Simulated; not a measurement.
## MnIr: single point with PBE

The system is MnIr.

```
CELL_PARAMETERS angstrom
2.72590 0.00000 0.00000
0.00000 2.72590 0.00000
0.00000 0.00000 3.64300
ATOMIC_POSITIONS crystal
Ir 0.00000 0.00000 0.00000
Mn 0.50000 0.50000 0.50000
```

```
Program             : unnamed code
Task                : single point
Functional          : PBE
Potentials or basis : built-in PAW
Cutoff              : 420 eV (not typed: the program's choice for these potentials)
k mesh              : 8 × 8 × 6
Occupations         : fermi-dirac, width 0.05 eV
Spin                : collinear spin, ferromagnetic start
Starting moments    : [0.7565217391, 5.0434782609] μB
Fixed moment        : 5.8 μB
```

The pressure is 36.9 GPa. The net moment is 5.80 μB per cell, the absolute moment is 5.80 μB per cell and the site moments are Ir +1.30; Mn +4.04 μB.

Stress tensor (GPa, compression positive):
```
36.83  0.00  0.00
 0.00 36.83  0.00
 0.00  0.00 36.91
```

Wall time 3.1 s on 2 threads of Arm Neoverse V2 (shared host), peak memory 0.33 GiB.

Caveat: the pressure on the cell as given is tens of GPa; the total moment is fixed, so each spin has its own Fermi level; the thresholds are loose for stress. Spin-orbit coupling is left out, which matters for the levels of Ir.
